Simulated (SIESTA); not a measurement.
The system is TaC.

```xyz
2
Lattice="0.0000 2.2230 2.2230 2.2230 0.0000 2.2230 2.2230 2.2230 0.0000" Properties=species:S:1:pos:R:3 pbc="T T T"
Ta    0.0000    0.0000    0.0000
C     2.2230    2.2230    2.2230
```

Base run:

* Program: SIESTA 5.4.2
* Functional: PBE
* Potentials or basis: PseudoDojo 0.4 standard (PBE files)
* Basis: SZ (energy shift 0.003 Ry)
* Grid cutoff: 800 Ry
* Energy shift: 0.003 Ry
* k mesh: 10 × 10 × 10
* Occupations: fermi-dirac, width 0.05 eV
* Spin: no spin polarisation

Its results: band gap on the k mesh none (metal or under the smearing width); pressure 6.2 GPa.

The run is repeated on the same cell with these changes: basis from SZ (energy shift 0.003 Ry) to TZP (energy shift 0.003 Ry; two zetas on semicore shells). What comes out?

Band gap on the k mesh none (metal or under the smearing width); pressure 8.7 GPa.

Caveats: short orbitals over semicore shells can move pressures by several GPa; the basis of atomic orbitals isn't converged, which shifts pressures, moduli and gaps; the basis has no polarisation orbitals (some runs).

Of two timed runs behind this (PBE single point; inputs of 2 atoms), the shorter took 19 s of wall time and the longer 2 min, on one thread of Arm Neoverse V1. Launch command: `siesta < TaC.fdf > TaC.out 2>&1`. The hosts were shared with other jobs, which can slow a run.
